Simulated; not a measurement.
MnBr2: the effect of fixed moment

The system is MnBr2.

```xyz
3
Lattice="3.8200 0.0000 0.0000 -1.9100 3.3082 0.0000 0.0000 0.0000 6.1900" Properties=species:S:1:pos:R:3 pbc="T T T"
Br    1.9100    1.1027    4.6425
Br    0.0000    2.2055    1.5475
Mn    0.0000    0.0000    0.0000
```

Alike in all runs:

```yaml
Program: an electronic-structure code
Task: single point
Functional: PBE
Potentials_or_basis: built-in PAW
Cutoff: "420 eV (not typed: the program's choice for these potentials)"
k_mesh: 7 × 7 × 4
Occupations: fermi-dirac, width 0.05 eV
```

```csv
fixed moment,spin,starting moments,energy over the lowest run (meV/atom),pressure (GPa),largest force (eV/Å)
0,"collinear spin, program default start",-,877.0,-8.4,1.55
1,"collinear spin, ferromagnetic start","[0.0, 0.0, 1.0] μB",660.6,-4.4,1.00
2,"collinear spin, ferromagnetic start","[0.0, 0.0, 2.0] μB",644.2,-5.4,1.10
3,"collinear spin, ferromagnetic start","[0.0, 0.0, 3.0] μB",?,?,?
4,"collinear spin, ferromagnetic start","[0.0, 0.0, 4.0] μB",264.6,-2.1,0.51
5,"collinear spin, ferromagnetic start","[0.0, 0.0, 5.0] μB",0.0,1.2,0.22
6,"collinear spin, ferromagnetic start","[0.0, 0.0, 6.0] μB",945.5,6.2,0.70
8,"collinear spin, ferromagnetic start","[0.0, 0.0, 8.0] μB",3215.4,15.9,2.20
```

**Question.** What does the run with fixed moment 3 give?

**Answer.** Energy over the lowest run 495.8 meV/atom; pressure -4.7 GPa; largest force 0.89 eV/Å.

Worked out: A parabola through the other rows of the energy over the lowest run, of slope -18.6 meV/atom per unit of fixed moment there, gives 20.3 meV/atom, against the run's 495.8. A parabola through the other rows of the pressure, of slope 2.11 GPa per unit of fixed moment there, gives -3.8 GPa, against the run's -4.7. The largest force follows no smooth curve through the other rows.

Caveats: the cell's inner coordinates are idealised or old, which leaves forces on the atoms; this functional lacks dispersion, which binds the layers, so the pressure and a relaxed spacing across them are unreliable; the total moment is fixed, so each spin has its own Fermi level; the thresholds are loose for stress.

Timing: 8 timed runs behind this (PBE single point; inputs of 3 atoms) took 1.9 to 4.2 s of wall time each (median 3.6 s), on 2 threads of Arm Neoverse V2. Launch command: `dft run input.yaml --threads 2 --pin off --max-ram 5632MiB --backend cpu --events-out ev --progress --plain --runs-dir out`. The hosts were shared with other jobs. The program was a development build.
